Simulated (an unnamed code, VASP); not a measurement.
# Cd8Te8H2CO: VASP beside the unnamed code

One calculation is typed for both programs; each brings its own data sets and cutoff. How far apart do they land?

Main program and level: unnamed code; plane waves, with VASP 6.6.1 beside it; single point at PBEsol.

The database entry behind the starting cell differs from later determinations by our own check (an axis about 1.1 % short against later determinations), so it need not match the best structure at ambient conditions.

## (1) The structure

The cell holds 20 atoms: 8 Te, 8 Cd, 1 C, 1 O and 2 H. Cell: a = 9.065 Å, b = 9.065 Å, c = 24.388 Å, α = 90.0°, β = 90.0°, γ = 120.0°. It derives from CdTe. CH2O (inverted) over a hollow site of the (1 1 1) slab of CdTe, cut from the database cell (so at first; earlier steps may have moved the atoms). Vacuum lies along c.

## (2) VASP: single point, PBEsol

A single point gives forces, pressure and levels at one fixed geometry, so differences don't come from the geometry; what else differs is listed under the comparison.

Lines of VASP's logs that name or quote its potential files are left out.

INCAR

```
SYSTEM = Cd8Te8H2CO
PREC = Normal
ENCUT = 400
EDIFF = 1E-06
NELM = 120
ISMEAR = 0
SIGMA = 0.05
LREAL = Auto
ALGO = Fast
GGA = PS
NBANDS = 122
LORBIT = 11
LWAVE = .FALSE.
LCHARG = .TRUE.
NCORE = 4
IDIPOL = 3
LDIPOL = .TRUE.
DIPOL = 0.5 0.5 0.463
LVHAR = .TRUE.
LVACPOTAV = .TRUE.
NEDOS = 1500
```

POSCAR

```
Cd8Te8H2CO
1.0
    9.0651089348      0.0000000000      0.0000000000
   -4.5325544674      7.8506146256      0.0000000000
    0.0000000000      0.0000000000     24.3877190319
Te Cd C O H
8 8 1 1 2
Direct
    0.5000000000      0.0000000000      0.3255737000
    0.5000000000      0.5000000000      0.3255737000
    0.0000000000      0.0000000000      0.3255737000
    0.0000000000      0.5000000000      0.3255737000
    0.6673918391      0.8329501930      0.4875169014
    0.6632916910      0.3313912308      0.4887558041
    0.1667238238      0.8333653185      0.4870570840
    0.1608513966      0.3386526640      0.4862680129
    0.1666666700      0.8333333300      0.3635109900
    0.1666666700      0.3333333300      0.3635109900
    0.6666666700      0.8333333300      0.3635109900
    0.6666666700      0.3333333300      0.3635109900
    0.3354371080      0.6696347571      0.5139644194
    0.3256523247      0.1700942735      0.5081616826
    0.8334317873      0.6657473421      0.5135493565
    0.8301086821      0.1648266648      0.5141082564
    0.4321127308      0.0446200145      0.6283898248
    0.4356134239      0.0395495119      0.6778023314
    0.3620597473      0.1009635171      0.6059017726
    0.4968931276      0.9942445148      0.6010163760
```

KPOINTS

```
Automatic mesh
0
Gamma
2 2 1
0 0 0
```

The projector-augmented-wave data sets are Te, Cd, C, O and H (PBE family, release 64).

Launch:

```console
$ mpirun -np 4 vasp_std
```

Numbers of over 12 decimals in the logs are rounded to 6 here.

The program printed:

```text
[banner, memory and clock lines left out]
running    4 mpi-ranks, on    1 nodes
 distrk:  each k-point on    4 cores,    1 groups
 distr:  one band on    4 cores,    1 groups

 POSCAR found type information on POSCAR TeCdC O H
 POSCAR found :  5 types and      20 ions
|                                                                             |
|               ----> ADVICE to this user running VASP <----                  |
|                                                                             |
|     You enforced a specific xc type in the INCAR file but a different       |
|     [... a line on the potential file left out ...]
|     I HOPE YOU KNOW WHAT YOU ARE DOING!                                     |
|                                                                             |

 LDA part: xc-table for (Slater+PW92), standard interpolation
 POSCAR, INCAR and KPOINTS ok, starting setup
 FFT: planning ... GRIDC
 FFT: planning ... GRID_SOFT
 FFT: planning ... GRID
 WAVECAR not read
 entering main loop
       N       E                     dE             d eps       ncg     rms          rms(c)
DAV:   1     0.102655109708E+04    0.10266E+04   -0.47892E+04  1000   0.779E+02
DAV:   2     0.323912639257E+02   -0.99416E+03   -0.95000E+03  1224   0.214E+02
DAV:   3    -0.645938760279E+02   -0.96985E+02   -0.95981E+02  1208   0.683E+01
DAV:   4    -0.673967727702E+02   -0.28029E+01   -0.27960E+01  1192   0.113E+01
DAV:   5    -0.674788436145E+02   -0.82071E-01   -0.82055E-01  1336   0.189E+00    0.180E+01
RMM:   6    -0.623634497014E+02    0.51154E+01   -0.82040E+00  1175   0.657E+00    0.136E+01
RMM:   7    -0.618954180538E+02    0.46803E+00   -0.16464E+00  1240   0.233E+00    0.764E+00
RMM:   8    -0.618825445745E+02    0.12873E-01   -0.38013E-01  1219   0.123E+00    0.267E+00
RMM:   9    -0.617527605975E+02    0.12978E+00   -0.66252E-02  1252   0.555E-01    0.891E-01
RMM:  10    -0.617780936601E+02   -0.25333E-01   -0.37041E-02  1232   0.345E-01    0.231E+00
RMM:  11    -0.617566248400E+02    0.21469E-01   -0.50700E-03  1263   0.154E-01    0.120E+00
RMM:  12    -0.617558897719E+02    0.73507E-03   -0.34595E-03  1225   0.105E-01    0.461E-01
RMM:  13    -0.617573259654E+02   -0.14362E-02   -0.88487E-04  1237   0.586E-02    0.280E-01
RMM:  14    -0.617576171274E+02   -0.29116E-03   -0.30733E-04  1290   0.298E-02    0.452E-02
[...]
RMM:  18    -0.617591884592E+02   -0.57004E-04   -0.19346E-05  1176   0.716E-03    0.519E-02
RMM:  19    -0.617592670047E+02   -0.78545E-04   -0.14186E-05  1155   0.633E-03    0.142E-02
RMM:  20    -0.617593276090E+02   -0.60604E-04   -0.36650E-06  1066   0.365E-03    0.293E-02
RMM:  21    -0.617593663295E+02   -0.38721E-04   -0.28443E-06  1049   0.260E-03    0.381E-03
RMM:  22    -0.617593745187E+02   -0.81891E-05   -0.72488E-07  1008   0.146E-03    0.403E-03
RMM:  23    -0.617593803530E+02   -0.58343E-05   -0.24395E-07   932   0.967E-04    0.123E-03
RMM:  24    -0.617593830218E+02   -0.26688E-05   -0.13337E-07   833   0.746E-04    0.143E-03
RMM:  25    -0.617593836214E+02   -0.59959E-06   -0.39779E-08   699   0.497E-04
|                                                                             |
|           W    W    AA    RRRRR   N    N  II  N    N   GGGG   !!!           |
|           W    W   A  A   R    R  NN   N  II  NN   N  G    G  !!!           |
|           W    W  A    A  R    R  N N  N  II  N N  N  G       !!!           |
|           W WW W  AAAAAA  RRRRR   N  N N  II  N  N N  G  GGG   !            |
|           WW  WW  A    A  R   R   N   NN  II  N   NN  G    G                |
|           W    W  A    A  R    R  N    N  II  N    N   GGGG   !!!           |
|                                                                             |
|     Did not find any points to average over, which means that no vacuum     |
|     field-free region was found. Please increase the size of  your cell     |
|     in the dimension of the dipole correction to obtain accurate            |
|     workfunction values.                                                    |
|                                                                             |

   1 F= -.61759384E+02 E0= -.61750406E+02  d E =-.179547E-01
```

Parts of OUTCAR (step 2):

```text
ion  position               nearest neighbor table
   1  0.500  0.000  0.326-  12 2.78   9 2.78  11 2.78
   2  0.500  0.500  0.326-  11 2.78  10 2.78  12 2.78
   3  0.000  0.000  0.326-  10 2.78  11 2.78   9 2.78
   4  0.000  0.500  0.326-   9 2.78  12 2.78  10 2.78
   5  0.667  0.833  0.488-  13 2.68  16 2.69  15 2.69  11 3.02
   6  0.663  0.331  0.489-  16 2.69  14 2.69  15 2.69  12 3.05
   7  0.167  0.833  0.487-  13 2.69  14 2.69  15 2.70   9 3.01
   8  0.161  0.339  0.486-  14 2.67  16 2.68  13 2.69  10 3.00
   9  0.167  0.833  0.364-   4 2.78   1 2.78   3 2.78   7 3.01
  10  0.167  0.333  0.364-   3 2.78   2 2.78   4 2.78   8 3.00
  11  0.667  0.833  0.364-   2 2.78   3 2.78   1 2.78   5 3.02
  12  0.667  0.333  0.364-   1 2.78   4 2.78   2 2.78   6 3.05
  13  0.335  0.670  0.514-   5 2.68   8 2.69   7 2.69
  14  0.326  0.170  0.508-   8 2.67   6 2.69   7 2.69
  15  0.833  0.666  0.514-   5 2.69   6 2.69   7 2.70
  16  0.830  0.165  0.514-   8 2.68   5 2.69   6 2.69
  17  0.432  0.045  0.628-  20 1.13  19 1.14  18 1.21
  18  0.436  0.040  0.678-  17 1.21
  19  0.362  0.101  0.606-  17 1.14
  20  0.497  0.994  0.601-  17 1.13

  LATTYP: Found a hexagonal cell.
 ALAT       =     9.0651089348
 C/A-ratio  =     2.6902841662

 Subroutine GETGRP returns: Found  1 space group operations
 (whereof  1 operations were pure point group operations)

The static configuration has the point symmetry C_1 .

 Found      4 irreducible k-points:

   k-points           NKPTS =      4   k-points in BZ     NKDIM =      4   number of bands    NBANDS=    122

   dimension x,y,z NGX =    48 NGY =   48 NGZ =  120
   dimension x,y,z NGXF=    96 NGYF=   96 NGZF=  240

   ENCUT  =  400.0 eV  29.40 Ry    5.42 a.u.  14.78 14.78 39.77*2*pi/ulx,y,z

   NELECT =     156.0000    total number of electrons

 k-points in reciprocal lattice and weights: Automatic mesh
   0.00000000  0.00000000  0.00000000       0.250
   0.50000000 -0.00000000  0.00000000       0.250
   0.00000000  0.50000000  0.00000000       0.250
   0.50000000  0.50000000  0.00000000       0.250

 dipolmoment           0.000000      0.000000     -0.596843 electrons x Angstroem

 average (electrostatic) potential at core
       1 -95.3346       2 -95.3522       3 -95.3539       4 -95.3167       5 -97.0361
       6 -97.0023       7 -97.0151       8 -97.0362       9 -43.3690      10 -43.3772
      11 -43.3761      12 -43.3599      13 -44.9280      14 -44.9102      15 -44.8992
      16 -44.9244      17 -60.0465      18 -79.7079      19 -40.8220      20 -40.8205

 E-fermi :  -2.1587

 k-point     1 :       0.0000    0.0000    0.0000
  band No.  band energies     occupation
    ...
     75      -3.1127      2.00000
     76      -3.0713      2.00000
     77      -2.1842      1.52964
     78      -2.1838      1.52208
     79      -2.1564      0.94828
     80      -1.6167      0.00000
     81      -1.3698      0.00000
     82      -1.2859      0.00000
     83      -1.2190      0.00000
     84      -0.6340      0.00000
    ...

 k-point     2 :       0.5000   -0.0000    0.0000
  band No.  band energies     occupation
    ...
     74      -3.1727      2.00000
     75      -2.9297      2.00000
     76      -2.9198      2.00000
     77      -2.7738      2.00000
     78      -2.7682      2.00000
     79      -1.5762      0.00000
     80      -1.2293      0.00000
     81      -1.1390      0.00000
     82      -1.0772      0.00000
     83      -0.9220      0.00000
    ...

 k-point     3 :       0.0000    0.5000    0.0000
  band No.  band energies     occupation
    ...
     74      -3.1790      2.00000
     75      -2.9312      2.00000
     76      -2.9154      2.00000
     77      -2.7747      2.00000
     78      -2.7675      2.00000
     79      -1.5733      0.00000
     80      -1.2228      0.00000
     81      -1.1355      0.00000
     82      -1.0581      0.00000
     83      -0.9449      0.00000
    ...

  Total        6.2695996      6.1645593     -2.6289199     -0.1206691     -0.0154308      0.1194165
  in kB        5.7876535      5.6906876     -2.4268340     -0.1113933     -0.0142446      0.1102369
  external PRESSURE =       3.0171690 kB  Pullay stress =       0.0000000 kB

  energy-cutoff  :      400.00
  volume of cell :     1735.59
      direct lattice vectors                 reciprocal lattice vectors
     9.065108935  0.000000000  0.000000000     0.110313070  0.063689281  0.000000000
    -4.532554467  7.850614626  0.000000000     0.000000000  0.127378562  0.000000000
     0.000000000  0.000000000 24.387719032     0.000000000  0.000000000  0.041004245

 POSITION                                       TOTAL-FORCE (eV/Angst)
 -----------------------------------------------------------------------------------
      4.53255      0.00000      7.94000         0.002476     -0.000688      0.252419
      2.26628      3.92531      7.94000         0.002365     -0.007663      0.265783
      0.00000      0.00000      7.94000         0.006037      0.001169      0.261538
     -2.26628      3.92531      7.94000        -0.015005      0.000644      0.234087
      2.27459      6.53917     11.88943         0.015118     -0.011795     -0.013681
      4.51076      2.60162     11.91964        -0.011069      0.024602     -0.023622
     -2.26590      6.54243     11.87821        -0.035177      0.004993      0.001776
     -0.07683      2.65863     11.85897         0.001067      0.000342     -0.007427
     -2.26628      6.54218      8.86520         0.007952     -0.022281     -0.255698
      0.00000      2.61687      8.86520        -0.016874      0.010723     -0.279959
      2.26628      6.54218      8.86520        -0.007869      0.004190     -0.244106
      4.53255      2.61687      8.86520         0.022104      0.004783     -0.210700
      0.00562      5.25704     12.53442        -0.005274      0.015615      0.016982
      2.18111      1.33534     12.39290         0.021394     -0.018645      0.009999
      4.53761      5.22653     12.52430         0.008410     -0.000381     -0.008963
      6.77794      1.29399     12.53793        -0.022269     -0.001940      0.018430
      3.71491      0.35029     15.32499         0.003904      0.001834      0.014511
      3.76962      0.31049     16.53005         0.000980     -0.003653      0.003610
      2.82449      0.79263     14.77656         0.012116      0.007364      0.000214
     -0.00208      7.80543     14.65742         0.009615     -0.009212     -0.035195
 -----------------------------------------------------------------------------------
    total drift:                               -0.016760      0.013718      0.063447

  FREE ENERGIE OF THE ION-ELECTRON SYSTEM (eV)
  ---------------------------------------------------
  free  energy   TOTEN  =       -61.7593836214 eV

  energy  without entropy=      -61.7414289048  energy(sigma->0) =      -61.75040626

 vacuum level on the upper side and lower side of the slab         1.898         3.415

 total charge
# of ion       s       p       d       tot
------------------------------------------
    1        1.367   2.006   0.018   3.392
    2        1.367   2.005   0.018   3.391
    3        1.367   2.005   0.018   3.391
    4        1.367   2.008   0.018   3.392
    5        1.367   2.046   0.027   3.440
    6        1.365   2.046   0.026   3.438
    7        1.366   2.046   0.027   3.439
    8        1.366   2.051   0.028   3.445
    9        0.489   0.310   9.517  10.316
   10        0.489   0.312   9.517  10.318
   11        0.489   0.309   9.517  10.315
   12        0.489   0.307   9.517  10.313
   13        0.527   0.311   9.520  10.359
   14        0.527   0.319   9.518  10.364
   15        0.526   0.306   9.521  10.353
   16        0.527   0.312   9.520  10.359
   17        0.895   1.689   0.000   2.583
   18        1.621   3.515   0.000   5.136
   19        0.619   0.036   0.000   0.655
   20        0.620   0.038   0.000   0.658
--------------------------------------------------
tot         18.749  23.980  76.328 119.058

[... 1 further part left out ...]
```

The gap is under twice the smearing width, so the edge states are partly filled and the run can't tell a small gap from a semimetal.

(Continued in part 2 of 2.)

[Lines on the potential files, build, host, timing and source positions are cut from VASP's logs without a mark.]

[Logs are printed without paths, hosts, clocks, repeated set-up lines and the standing remarks that a program may print on its own settings, such as how far it seeks lower states.]

[Hosts, paths, dates, database ids (printed as entryN), source tags and the programs' standing remarks are cut or masked in the printed files.]
